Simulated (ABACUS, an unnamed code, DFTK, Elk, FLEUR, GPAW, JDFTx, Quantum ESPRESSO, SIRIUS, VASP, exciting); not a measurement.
# W: 12 runs at one level of theory

```xyz
1
Lattice="-1.5823 1.5823 1.5823 1.5823 -1.5823 1.5823 1.5823 1.5823 -1.5823" Properties=species:S:1:pos:R:3 pbc="T T T"
W     0.0000    0.0000    0.0000
```

Alike in all runs: task equation of state; functional PBE; k mesh 12 × 12 × 12; occupations fermi-dirac, width 0.05 eV; no spin polarisation; no spin-orbit coupling.

```tsv
program and potentials	plane-wave cutoff (eV)	notes	equilibrium volume (Å³/atom)	bulk modulus (GPa)
JDFTx, PseudoDojo-SR-PBE-0.5-standard	1007	-	16.15	301.2
DFTK, PseudoDojo SR PBE 0.4.1 standard (PBE)	1007	-	16.15	301.3
GPAW, GPAW PAW data sets (gpaw-data 1.2.1)	600	-	16.13	302.0
SIRIUS, PseudoDojo 0.4.1 PBE standard (scalar relativistic)	1030	-	16.15	301.3
VASP, PBE PAW files W_sv, 520 eV	520	-	16.18	302.6
Elk, all-electron APW+lo, large basis	-	-	16.15	298.8
exciting, all-electron LAPW+lo, shipped species files, valence relativity iora*	-	-	16.16	298.2
ABACUS, PseudoDojo NC SR 0.4.1 PBE standard, plane waves	1007	-	16.15	301.2
unnamed code, unnamed-code PAW (earlier soft set)	420	-	16.15	300.8
Quantum ESPRESSO, SSSP 1.3 efficiency PBE	748	-	?	?
unnamed code, all-electron LAPW, scalar-relativistic	-	-	16.15	299.3
FLEUR, all-electron, FLAPW	-	-	16.16	299.8
```

**Question.** Estimate from the other rows what the run with Quantum ESPRESSO, SSSP 1.3 efficiency PBE gave.

**Answer.** Equilibrium volume 16.16 Å³/atom; bulk modulus 303.1 GPa. The other rows, which needn't bracket it: equilibrium volume 16.13 to 16.18; bulk modulus 298.2 to 302.6.

Time and hardware: PBE equation of state in ABACUS, 27 s on 4 MPI ranks. Each time covers all that its run computed. The hosts were shared, and the unnamed code was a development build. The version of Quantum ESPRESSO was 7.5.
